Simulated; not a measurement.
# LaB2Rh3: levels along high-symmetry lines

```xyz
6
Lattice="5.4830 0.0000 0.0000 -2.7415 4.7484 0.0000 0.0000 0.0000 3.1410" Properties=species:S:1:pos:R:3 pbc="T T T"
La    0.0000    0.0000    0.0000
B     0.0000    3.1656    0.0000
B     2.7415    1.5828    0.0000
Rh    2.7415    0.0000    1.5705
Rh    1.3708    2.3742    1.5705
Rh   -1.3708    2.3742    1.5705
```

Atoms are numbered in the order listed.

The cell is COD entry 1510739, as deposited and not checked against the literature; nothing was relaxed.

Spin–orbit coupling is left out, though it moves levels of the heavy atoms by tenths of an eV or more.

These are results of an electronic-structure code, DFT, PBE, all-electron LAPW, scalar-relativistic, not measurements.

The runs use a Γ-centred 6×6×9 k mesh, Fermi–Dirac smearing of 0.08 eV, basis error target 0.5 meV/atom, no spin polarisation.

Points in fractions of the reciprocal vectors of this cell: Γ (0, 0, 0), M (0.5, 0, 0), K (0.333, 0.333, 0), A (0, 0, 0.5), L (0.5, 0, 0.5), H (0.333, 0.333, 0.5). The path joins them by straight lines in the order Γ–M–K–Γ–A–L–H–A–L; legs that retrace an earlier one aren't tabulated. Energies are in eV from the Fermi level.

Task: Metal or insulator at this level of theory?

Result: No gap opens: metallic or semimetallic.

Task: Tabulate bands 57 to 64, counted from the lowest band of the run, along the path.

Result: 
| k (1/Å) | point | band 57 | band 58 | band 59 | band 60 | band 61 | band 62 | band 63 | band 64 |
| --- | --- | --- | --- | --- | --- | --- | --- | --- | --- |
| 0.00 | Γ | -1.22 | -1.00 | -0.03 | -0.03 | 0.45 | 0.65 | 1.15 | 2.04 |
| 0.17 |  | -1.25 | -1.04 | -0.59 | -0.28 | 0.55 | 0.86 | 1.57 | 1.97 |
| 0.33 |  | -1.40 | -1.38 | -1.11 | -0.87 | 0.33 | 1.28 | 1.86 | 1.90 |
| 0.50 |  | -1.68 | -1.57 | -1.50 | -1.13 | 0.15 | 1.43 | 1.79 | 2.00 |
| 0.66 | M | -1.99 | -1.98 | -1.43 | -1.13 | 0.09 | 1.40 | 1.82 | 2.15 |
| 0.76 |  | -1.99 | -1.97 | -1.39 | -1.18 | 0.09 | 1.42 | 1.78 | 2.18 |
| 0.85 |  | -1.93 | -1.90 | -1.31 | -1.26 | 0.10 | 1.46 | 1.70 | 2.26 |
| 0.95 |  | -1.84 | -1.80 | -1.50 | -1.15 | 0.11 | 1.51 | 1.61 | 2.33 |
| 1.04 | K | -1.73 | -1.73 | -1.68 | -1.10 | 0.11 | 1.55 | 1.55 | 2.37 |
| 1.23 |  | -1.96 | -1.50 | -1.49 | -1.24 | 0.13 | 1.56 | 1.60 | 2.21 |
| 1.43 |  | -1.61 | -1.35 | -1.24 | -1.04 | 0.26 | 1.38 | 1.78 | 1.93 |
| 1.62 |  | -1.25 | -1.07 | -0.71 | -0.35 | 0.52 | 0.94 | 1.69 | 1.95 |
| 1.81 | Γ | -1.22 | -1.00 | -0.03 | -0.03 | 0.45 | 0.65 | 1.15 | 2.04 |
| 2.06 |  | -1.48 | -1.15 | 0.46 | 0.50 | 0.50 | 0.80 | 1.22 | 1.89 |
| 2.31 |  | -1.64 | -1.49 | 0.14 | 0.27 | 0.27 | 0.47 | 1.37 | 1.37 |
| 2.56 |  | -1.53 | -1.53 | -0.62 | -0.62 | -0.34 | 0.44 | 0.44 | 0.48 |
| 2.81 | A | -1.49 | -1.49 | -1.05 | -1.05 | -0.48 | -0.31 | -0.31 | 0.49 |
| 2.97 |  | -1.57 | -1.42 | -0.86 | -0.73 | -0.32 | -0.28 | -0.11 | 0.55 |
| 3.14 |  | -1.47 | -0.94 | -0.82 | -0.64 | -0.32 | -0.22 | 0.85 | 0.90 |
| 3.30 |  | -1.25 | -1.19 | -0.62 | -0.36 | -0.31 | -0.19 | 1.24 | 1.74 |
| 3.47 | L | -1.43 | -1.09 | -0.62 | -0.31 | -0.19 | -0.17 | 1.42 | 1.97 |
| 3.56 |  | -1.41 | -1.12 | -0.61 | -0.34 | -0.24 | -0.15 | 1.48 | 1.98 |
| 3.66 |  | -1.40 | -1.22 | -0.59 | -0.45 | -0.36 | -0.09 | 1.64 | 2.03 |
| 3.76 |  | -1.45 | -1.35 | -0.60 | -0.56 | -0.46 | -0.03 | 1.76 | 2.16 |
| 3.85 | H | -1.49 | -1.49 | -0.66 | -0.52 | -0.52 | 0.00 | 1.80 | 2.32 |
| 4.04 |  | -1.35 | -1.21 | -0.60 | -0.53 | -0.41 | -0.16 | 1.65 | 1.87 |
| 4.23 |  | -1.50 | -0.77 | -0.65 | -0.64 | -0.41 | -0.31 | 1.02 | 1.15 |
| 4.42 |  | -1.70 | -1.32 | -0.74 | -0.73 | -0.33 | -0.28 | 0.00 | 0.59 |
| 4.62 | A | -1.49 | -1.49 | -1.05 | -1.05 | -0.48 | -0.31 | -0.31 | 0.49 |

The run behind this (6 atoms in its input) took 84 s on 2 threads (processor not recorded). The program was a development build.
